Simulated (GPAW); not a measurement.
Crystal: Ge.

```
CELL_PARAMETERS angstrom
-2.57449 2.57449 1.39741
2.57449 -2.57449 1.39741
2.57449 2.57449 -1.39741
ATOMIC_POSITIONS crystal
Ge 0.50000 0.50000 0.00000
Ge 0.25000 0.75000 0.50000
```

This isn't the form of Ge at room conditions, which is diamond.

```yaml
Program: GPAW 26.7.0
Task: relaxation of cell and atoms
Functional: RPBE
Dispersion: D3(BJ)
Potentials_or_basis: the program's PAW data sets (release 1.2.1) made for this functional
Cutoff: 600 eV
Basis: pw
k_mesh: 11 × 11 × 11
Occupations: fermi-dirac, width 0.05 eV
Spin: no spin polarisation
```

At the start: pressure -14.2 GPa; volume 18.52 Å³/atom.

Question: How do energy, volume and symmetry change on relaxing?

Answer: Over 22 steps the energy falls by 147.5 meV/atom and the volume is 15.71 Å³/atom (-15.2 %); space group I4_1/amd (No. 141, to 0.05 Å).

Step by step:
```tsv
step	energy change (eV)	largest force (eV/Å)	pressure (GPa)	volume (Å³)
1	0.0000	0.0000	-14.20	37.05
2	-0.0760	0.0000	-12.82	36.15
3	-0.1917	0.0000	-9.65	34.51
4	-0.2818	0.0000	-3.91	32.44
5	-0.2792	0.0000	4.80	30.31
6	-0.2808	0.0000	4.55	30.36
7	-0.2835	0.0000	4.06	30.46
8	-0.2869	0.0000	3.37	30.61
9	-0.2904	0.0000	2.53	30.79
10	-0.2931	0.0000	1.58	31.01
11	-0.2948	0.0000	0.59	31.24
12	-0.2949	0.0000	-0.39	31.48
13	-0.2949	0.0000	-0.39	31.48
14	-0.2949	0.0000	-0.38	31.48
15	-0.2950	0.0000	-0.37	31.47
16	-0.2950	0.0000	-0.35	31.47
17	-0.2950	0.0000	-0.33	31.46
18	-0.2950	0.0000	-0.30	31.46
19	-0.2950	0.0000	-0.27	31.45
20	-0.2950	0.0000	-0.24	31.44
21	-0.2950	0.0000	-0.19	31.43
22	-0.2950	0.0000	-0.14	31.42
```

Final structure:
```
CELL_PARAMETERS angstrom
-2.44126 2.44126 1.31783
2.44126 -2.44126 1.31783
2.44126 2.44126 -1.31783
ATOMIC_POSITIONS crystal
Ge 0.50000 0.50000 0.00000
Ge 0.25000 0.75000 0.50000
```

Caveat: the real-space grid changes only in steps as the cell moves; the volume moved by over 15 % at a fixed basis, so the end points are rough; pairwise dispersion overbinds metals, which lowers pressure and volume.

The RPBE+D3(BJ) cell relaxation behind this (2 atoms in its input) took 8.5 min of wall time on one thread of Arm Neoverse V1. The host was shared, so the time is rough.
